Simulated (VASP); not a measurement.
SbAs: single point with PBEsol

The system is SbAs.

```xyz
2
Lattice="2.0316 1.1729 3.3547 -2.0316 1.1729 3.3547 0.0000 -2.3458 3.3547" Properties=species:S:1:pos:R:3 pbc="T T T"
Sb    0.0000    0.0000    5.0320
As    0.0000    0.0000    0.0000
```

Measurements of this composition are mostly on another form, of space group No. 160.

```
Program                : VASP 6.6.1
Task                   : single point
Functional             : PBEsol
Potentials or basis    : VASP PAW PBE potentials, release 64 (Sb, As)
Cutoff                 : 520 eV
k mesh                 : 10 × 10 × 10
Occupations            : gaussian, width 0.05 eV
Spin                   : no spin polarisation
Dipole correction      : no
Further INCAR settings : ALGO = Normal; EDIFF = 1e-07; NBANDS = 12
```

```json
{"Pressure": "0.1 GPa", "Band gap on the k mesh": "none (metal or under the smearing width)"}
```

Stress tensor (GPa, compression positive):
```
0.02 0.00 0.00
0.00 0.02 0.00
0.00 0.00 0.13
```

Levels at points of the mesh, in eV from the Fermi level:
| k point | band 3 | band 4 | band 5 | band 6 | band 7 | band 8 |
| --- | --- | --- | --- | --- | --- | --- |
| (0.00, 0.00, 0.00) | -1.94 | -1.79 | -1.79 | 3.78 | 3.78 | 3.83 |
| (0.50, 0.00, 0.00) | -1.09 | -1.03 | -0.35 | -0.27 | -0.21 | 0.70 |
| (0.50, 0.50, 0.00) | -6.43 | -4.08 | -3.98 | 2.13 | 5.87 | 5.91 |
| (0.50, 0.50, 0.50) | -0.99 | -0.99 | -0.22 | -0.22 | -0.13 | 0.80 |

Wall time 34 s on 1 thread of AMD EPYC 9R45 96-Core Processor (Zen 5) (shared host), peak memory 0.19 GiB.

Caveat: the PAW data sets were made with another functional, which shifts forces and pressure a little. The run has no spin-orbit coupling, so splittings on Sb are missing.
